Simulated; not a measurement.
**Nuclear-site quantities of CdTe as the cell is scaled**

```
CELL_PARAMETERS angstrom
4.63327 0.00000 0.00000
-2.31663 4.01253 0.00000
0.00000 0.00000 7.60243
ATOMIC_POSITIONS crystal
Cd 0.33333 0.66667 0.00036
Cd 0.66667 0.33333 0.50036
Te 0.33333 0.66667 0.37464
Te 0.66667 0.33333 0.87464
```

Atom numbers follow the list: Cd1, Cd2, Te3, Te4.

The cell is the one relaxed in the Materials Project (mp-12779), not relaxed further here; entries there can be hypothetical.

No spin–orbit coupling, which matters for the heavy atoms here.

The calculation used DFT, PBEsol, all-electron PAW with datasets made for the crystal, scalar-relativistic.

Sampling and basis: a Γ-centred 8×8×4 k mesh, Fermi–Dirac smearing of 0.01 eV, cutoff 240 eV (chosen by the program for this cell), no spin polarisation.

The contact density is the mean electron density over the nuclear volume; its changes set Mössbauer isomer shifts. Changes below are taken from the unscaled cell, where it is 1.03436e+06 e/Å³ at Cd1, 1.46647e+06 e/Å³ at Te3.

| V/V(cell) | P (GPa) | Δρ(0) Cd1 (e/Å³) | Δρ(0) Te3 (e/Å³) | Vzz Cd1 (10²¹ V/m²) | Vzz Te3 (10²¹ V/m²) |
| --- | --- | --- | --- | --- | --- |
| 0.9600 | 0.3 | 1.32 | -2.48 | 0.07 | ? |
| 0.9900 | -0.9 | 0.30 | -0.61 | 0.07 | 0.83 |
| 1.0000 | -1.3 | 0.00 | 0.00 | 0.07 | 0.82 |
| 1.0200 | -1.9 | ? | 1.20 | 0.07 | 0.79 |
| 1.0600 | -3.0 | -1.39 | ? | 0.07 | 0.74 |

(1) What belongs in the row "1.0600", column "Δρ(0) Te3 (e/Å³)"?

(2) What belongs in the row "0.9600", column "Vzz Te3 (10²¹ V/m²)"?

(3) Fill in "Δρ(0) Cd1 (e/Å³)" for the row "1.0200".

The datasets are made afresh for each cell, so very small changes are uncertain. Scalar relativity leaves out the p1/2 density at heavy nuclei.

Answers

(1) 3.53.

(2) 0.88.

(3) -0.54.

Cost: 5 timed runs behind this (inputs of 4 atoms) took 7 to 61 s of wall time each (median 7.2 s), on one thread of AMD EPYC 9R45 (Zen 5) or Arm Neoverse V2. Launch command: `dft run input.yaml --threads 1 --pin off --max-ram 6144MiB --backend cpu --events-out ev --progress --plain --runs-dir out`. The hosts were shared, and the program was a development build.
